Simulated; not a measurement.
Ru2Si3 (P-4c2) from a database structure at its r2SCAN geometry, run at 3 levels of theory. (Simulation; no magnetic order is allowed.)

The PBE+SOC input:
```yaml
crystal:
  lattice:
    - [5.5680654744, 0.0, 0.0]
    - [0.0, 5.5680654744, 0.0]
    - [0.0, 0.0, 8.8623490778]
  atoms:
    - { symbol: Si, position: [0.8285373621, 0.8285373621, 0.75] }
    - { symbol: Si, position: [0.8285373621, 0.1714626379, 0.25] }
    - { symbol: Si, position: [0.1714626379, 0.8285373621, 0.25] }
    - { symbol: Si, position: [0.1714626379, 0.1714626379, 0.75] }
    - { symbol: Si, position: [0.2037026189, 0.6443618094, 0.5930417645] }
    - { symbol: Si, position: [0.7962973811, 0.3556381906, 0.5930417645] }
    - { symbol: Si, position: [0.6443618094, 0.7962973811, 0.4069582355] }
    - { symbol: Si, position: [0.3556381906, 0.2037026189, 0.4069582355] }
    - { symbol: Si, position: [0.2037026189, 0.3556381906, 0.0930417645] }
    - { symbol: Si, position: [0.3556381906, 0.7962973811, 0.9069582355] }
    - { symbol: Si, position: [0.6443618094, 0.2037026189, 0.9069582355] }
    - { symbol: Si, position: [0.7962973811, 0.6443618094, 0.0930417645] }
    - { symbol: Ru, position: [0.0, 0.0, 0.5] }
    - { symbol: Ru, position: [0.0, 0.0, 0.0] }
    - { symbol: Ru, position: [0.5, 0.5, 0.75] }
    - { symbol: Ru, position: [0.5, 0.5, 0.25] }
    - { symbol: Ru, position: [0.0, 0.5, 0.8725195831] }
    - { symbol: Ru, position: [0.5, 0.0, 0.1274804169] }
    - { symbol: Ru, position: [0.5, 0.0, 0.6274804169] }
    - { symbol: Ru, position: [0.0, 0.5, 0.3725195831] }
kpoints:
  mp_grid: { grid: [6, 6, 4] }
  band_path:
    path:
      - [0.0, 0.0, 0.0]
      - [0.0, 0.5, 0.0]
      - [0.5, 0.5, 0.0]
      - [0.0, 0.0, 0.5]
      - [0.0, 0.5, 0.5]
      - [0.5, 0.5, 0.5]
    npoints: 1
hamiltonian:
  xc: pbe
scf:
  occupations: { method: fermi_dirac, width: 0.02 }
  n_extra_bands: 18
magnetization:
  noncollinear: true
  spin_orbit: true
output:
  forces: true
  stress: true
  eigenvalues: true
```

Main results, then, where recorded, the levels near the gap in eV from the Fermi energy (columns number the bands from 0), one row a point of the path (Γ, X, M, Z, R, A):
```
Crystal: 20 atoms, lattice volume = 274.763 Å³
Symmetry: 8 space group operations + 8 with time reversal
Magnetic group: BNS 116.292 (UNI 952)
```
```
Basis set: ecut = 420 eV, 5377 PW (Γ)
Bands: 194, of which v1, the nominal top of the filled ones, is band 176 counted from 1 (175 counted from 0)
k-points: 30 of 144 (time reversal used)
Free energy (F): -54683.665231 eV
Fermi energy:    15.954005 eV
--- Forces (eV/Å), atoms counted from 1 ---
  atom   1  Si      0.02866      0.02866      0.00000
  atom   2  Si      0.02866    -0.02866      0.00000
  atom   3  Si    -0.02866      0.02866      0.00000
  atom   4  Si    -0.02866    -0.02866      0.00000
  atom   5  Si      0.06289    -0.04007    -0.08227
  atom   6  Si    -0.06289      0.04007    -0.08227
  atom   7  Si    -0.04007    -0.06289      0.08227
  atom   8  Si      0.04007      0.06289      0.08227
  atom   9  Si      0.06289      0.04007    -0.08227
  atom  10  Si      0.04007    -0.06289      0.08227
  atom  11  Si    -0.04007      0.06289      0.08227
  atom  12  Si    -0.06289    -0.04007    -0.08227
  atom  13  Ru      0.00000      0.00000      0.00000
  atom  14  Ru      0.00000      0.00000      0.00000
  atom  15  Ru      0.00000      0.00000      0.00000
  atom  16  Ru      0.00000      0.00000      0.00000
  atom  17  Ru      0.00000      0.00000    -0.04025
  atom  18  Ru      0.00000      0.00000      0.04025
  atom  19  Ru      0.00000      0.00000      0.04025
  atom  20  Ru      0.00000      0.00000    -0.04025
--- Stress (GPa, compression-positive) ---
        3.667118       0.000000       0.000000
        0.000000       3.667118       0.000000
        0.000000       0.000000       3.599301
  P = ⅓ Tr σ = 3.6445 GPa (36.445 kbar)
```

With PBE+SOC the gap is 0.43 eV and direct, at Γ.

Q: Another run on the same cell gave
```
Basis set: ecut = 500 eV, 6933 PW (Γ)
Bands: 97, of which v1, the nominal top of the filled ones, is band 88 counted from 1 (87 counted from 0)
k-points: 30 of 144 (time reversal used)
Free energy (F): -54806.372484 eV
Fermi energy:    15.652892 eV
--- Forces (eV/Å), atoms counted from 1 ---
  atom   1  Si      0.00498      0.00498      0.00000
  atom   2  Si      0.00498    -0.00498      0.00000
  atom   3  Si    -0.00498      0.00498      0.00000
  atom   4  Si    -0.00498    -0.00498      0.00000
  atom   5  Si    -0.00256      0.00032    -0.00144
  atom   6  Si      0.00256    -0.00032    -0.00144
  atom   7  Si      0.00032      0.00256      0.00144
  atom   8  Si    -0.00032    -0.00256      0.00144
  atom   9  Si    -0.00256    -0.00032    -0.00144
  atom  10  Si    -0.00032      0.00256      0.00144
  atom  11  Si      0.00032    -0.00256      0.00144
  atom  12  Si      0.00256      0.00032    -0.00144
  atom  13  Ru      0.00000      0.00000      0.00000
  atom  14  Ru      0.00000      0.00000      0.00000
  atom  15  Ru      0.00000      0.00000      0.00000
  atom  16  Ru      0.00000      0.00000      0.00000
  atom  17  Ru      0.00000      0.00000    -0.00353
  atom  18  Ru      0.00000      0.00000      0.00353
  atom  19  Ru      0.00000      0.00000      0.00353
  atom  20  Ru      0.00000      0.00000    -0.00353
--- Stress (GPa, compression-positive) ---
        0.003675       0.000000       0.000000
        0.000000       0.003675       0.000000
        0.000000       0.000000      -0.014216
  P = ⅓ Tr σ = -0.0023 GPa (-0.023 kbar)
```
```tsv
band_84	band_85	band_86	band_87	band_88	band_89	band_90
-1.090	-0.921	-0.799	0.000	0.524	1.063	1.094
-0.781	-0.648	-0.609	-0.263	0.715	1.054	1.188
-0.789	-0.786	-0.786	-0.737	1.971	2.499	2.521
-1.183	-1.183	-1.015	-1.015	0.673	0.673	1.815
-0.998	-0.998	-0.565	-0.565	0.973	0.973	1.467
-0.933	-0.933	-0.840	-0.840	2.068	2.068	2.487
```
Which level of theory and mesh gave it?

A: It is r2SCAN, on 6×6×4; the blocks that differ from the first input, but for the band path:
```yaml
hamiltonian:
  xc: r2scan
scf:
  occupations: { method: fixed }
  n_extra_bands: 9
```
(magnetization left out)
r2SCAN gives a direct gap of 0.52 eV at Γ. The mean stress is close to zero (0.00 GPa).

Q: In the first input these blocks are replaced (the band path and keys that only write files left aside):
```yaml
kpoints:
  mp_grid: { grid: [4, 4, 2] }
hamiltonian:
  xc: pbe0
scf:
  occupations: { method: fixed }
  n_extra_bands: 9
```
(magnetization left out)
What comes out?

A:
```
Basis set: ecut = 420 eV, 5377 PW (Γ)
Bands: 97, of which v1, the nominal top of the filled ones, is band 88 counted from 1 (87 counted from 0)
k-points: 12 of 32
Exchange kernel: α = 0.2500, full range, Wigner–Seitz truncation, v(0) = 14518.2565 eV·Å³, q-mesh 4×4×2
hybrid outer 1: dexx = +1.332e-1 eV, tail = 2.17e-4 eV
hybrid outer 2: dexx = +5.335e-5 eV, tail = 1.76e-7 eV, Δε = 2.52e-3 eV, ΔF = 5.01e-3 eV/Å
hybrid outer 3: dexx = +2.196e-8 eV, tail = 6.19e-9 eV, Δε = 1.40e-4 eV, ΔF = 6.05e-5 eV/Å
Free energy (F): -54691.673213 eV
Fermi energy:    15.151371 eV
--- Forces (eV/Å), atoms counted from 1 ---
  atom   1  Si    -0.08224    -0.08224      0.00000
  atom   2  Si    -0.08224      0.08224      0.00000
  atom   3  Si      0.08224    -0.08224      0.00000
  atom   4  Si      0.08224      0.08224      0.00000
  atom   5  Si      0.13855    -0.02071    -0.08680
  atom   6  Si    -0.13855      0.02071    -0.08680
  atom   7  Si    -0.02071    -0.13855      0.08680
  atom   8  Si      0.02071      0.13855      0.08680
  atom   9  Si      0.13855      0.02071    -0.08680
  atom  10  Si      0.02071    -0.13855      0.08680
  atom  11  Si    -0.02071      0.13855      0.08680
  atom  12  Si    -0.13855    -0.02071    -0.08680
  atom  13  Ru      0.00000      0.00000      0.00000
  atom  14  Ru      0.00000      0.00000      0.00000
  atom  15  Ru      0.00000      0.00000      0.00000
  atom  16  Ru      0.00000      0.00000      0.00000
  atom  17  Ru      0.00000      0.00000      0.08502
  atom  18  Ru      0.00000      0.00000    -0.08502
  atom  19  Ru      0.00000      0.00000    -0.08502
  atom  20  Ru      0.00000      0.00000      0.08502
--- Stress (GPa, compression-positive) ---
       -3.656705       0.000000       0.000000
        0.000000      -3.656705       0.000000
        0.000000       0.000000      -4.088486
  P = ⅓ Tr σ = -3.8006 GPa (-38.006 kbar)
```
```tsv
band_84	band_85	band_86	band_87	band_88	band_89	band_90
-1.370	-1.320	-1.028	0.000	1.523	2.012	2.190
-1.004	-0.934	-0.857	-0.380	1.748	2.068	2.143
-1.072	-1.071	-1.030	-1.030	3.001	3.511	3.619
-1.447	-1.447	-1.346	-1.346	1.690	1.690	2.950
-1.250	-1.250	-0.712	-0.712	1.999	1.999	2.467
-1.230	-1.230	-1.189	-1.189	3.112	3.112	3.560
```
The PBE0 gap is direct at Γ: 1.52 eV. With the atoms held, the mean pressure is -3.8 GPa (compression positive). (The program warns that its thresholds are loose for a hybrid's stress.)

Small level splittings and stresses of the hybrids carry the error of their coarser meshes.

Totals of different functionals, or with and without spin-orbit coupling, can't be compared.

Only the levels marked +SOC include spin-orbit coupling.

The meshes of the hybrids are coarse, so their gaps aren't converged to the digits shown.

Cost: 6 timed runs behind this (inputs of 20 atoms) took 6.5 s to 1.8 min of wall time each (median 16 s), on one NVIDIA H100 GPU, with 2 threads of AMD EPYC 7R13 (Zen 3). Of these: r2SCAN single point, 11 s; PBE band structure, 11 s; PBE relaxation, 21 s; r2SCAN relaxation, 32 s; PBE0 single point, 1.8 min. Each time covers all that its run computed. The hosts were shared with other jobs. The program was a development build.
